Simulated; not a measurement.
Write the native input for the program that does the following.

```
Task                : single point
Functional          : PBEsol
Potentials or basis : built-in PAW
Cutoff              : 420 eV (not typed: the program's choice for these potentials)
k mesh              : 7 × 7 × 7
Occupations         : fermi-dirac, width 0.05 eV
Spin                : collinear spin, ferromagnetic start
Starting moments    : [0.0, 2.5, 2.5, 2.5] μB
```

Ni3Pt:

```
Pt Ni
1.0
     3.62457    0.00000    0.00000
     0.00000    3.62457    0.00000
     0.00000    0.00000    3.62457
Pt Ni
1 3
Direct
  0.00000 0.00000 0.00000
  0.50000 0.50000 0.00000
  0.00000 0.50000 0.50000
  0.50000 0.00000 0.50000
```

The cell comes from a database or a generator and needn't be the stable form of this composition.

These files were run (other wordings do the same):

input.yaml

```yaml
crystal:
  lattice:
    - [3.62456679, 0.0, 0.0]
    - [0.0, 3.62456679, 0.0]
    - [0.0, 0.0, 3.62456679]
  atoms:
    - { symbol: Pt, position: [0.0, 0.0, 0.0] }
    - { symbol: Ni, position: [0.5, 0.5, 0.0], spin: 2.5 }
    - { symbol: Ni, position: [0.0, 0.5, 0.5], spin: 2.5 }
    - { symbol: Ni, position: [0.5, 0.0, 0.5], spin: 2.5 }
hamiltonian:
  xc: pbesol
  pseudopotentials: { kind: paw }
magnetization:
  spin_polarized: true
kpoints:
  mp_grid: { grid: [7, 7, 7] }
scf:
  occupations: { method: fermi_dirac, width: 0.05 }
output:
  forces: true
  stress: true
  eigenvalues: true
```

Potentials or basis: built-in PAW.

Run with:

```sh
$ dft run input.yaml --threads 2 --pin off --max-ram 5632MiB --backend cpu --events-out ev --progress --plain --runs-dir out
```

It gave:

```
Pressure               : -5.0 GPa
Band gap on the k mesh : none (metal or under the smearing width)
Net moment             : 2.08 μB per cell
Absolute moment        : 2.34 μB per cell
Site moments           : Pt +0.29; Ni +0.63 μB
```

Caveat: the PAW data sets come from PBE, with cores solved anew for the run's functional, which leaves a small shift of forces and pressure.

It took 12 s on 2 threads of Intel(R) Xeon(R) Processor @ 2.50GHz (Skylake/Cascade Lake), with other jobs on the host, peak memory 0.46 GiB.
